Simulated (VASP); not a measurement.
The system is Ti3AlC.

```
CELL_PARAMETERS angstrom
4.16994 0.00000 0.00000
0.00000 4.16994 0.00000
0.00000 0.00000 4.16994
ATOMIC_POSITIONS crystal
Ti 0.00000 0.50000 0.50000
Ti 0.50000 0.00000 0.50000
Ti 0.50000 0.50000 0.00000
Al 0.00000 0.00000 0.00000
C 0.50000 0.50000 0.50000
```

The cell comes from a database or a generator and needn't be the stable form of this composition.

* Program: VASP 6.6.1
* Task: relaxation of cell and atoms
* Functional: LDA
* Potentials or basis: VASP PAW LDA potentials, release 64 (Ti_sv, Al, C)
* Cutoff: 600 eV
* k mesh: 5 × 5 × 5
* Occupations: fermi-dirac, width 0.05 eV
* Spin: no spin polarisation

At the start: pressure -7.0 GPa; volume 14.50 Å³/atom.

Problem. How do energy, volume and symmetry change on relaxing?

Solution. Over 3 steps the energy falls by 14.5 meV/atom and the volume is 13.87 Å³/atom (-4.4 %); space group Pm-3m (No. 221, to 0.05 Å).

Step by step:
| step | energy change (eV) | largest force (eV/Å) | pressure (GPa) | volume (Å³) |
| --- | --- | --- | --- | --- |
| 1 | 0.0000 | 0.0000 | -7.02 | 72.51 |
| 2 | 0.0175 | 0.0000 | 9.15 | 66.04 |
| 3 | -0.0723 | 0.0000 | -0.02 | 69.35 |

Final structure:
```yaml
crystal:
  lattice:
    - [4.10855, 0.00000, 0.00000]
    - [0.00000, 4.10855, 0.00000]
    - [0.00000, 0.00000, 4.10855]
  atoms:
    - { symbol: Ti, position: [0.00000, 0.50000, 0.50000] }
    - { symbol: Ti, position: [0.50000, 0.00000, 0.50000] }
    - { symbol: Ti, position: [0.50000, 0.50000, 0.00000] }
    - { symbol: Al, position: [0.00000, 0.00000, 0.00000] }
    - { symbol: C, position: [0.50000, 0.50000, 0.50000] }
```

Time and hardware: the LDA cell relaxation behind this (5 atoms in its input) needed 57 s of wall time on one MPI rank of Intel Xeon Platinum 8488C (Sapphire Rapids). Launch command: `mpirun -np 1 vasp_std > vasp.out`. The host was shared with other jobs, which can slow a run.
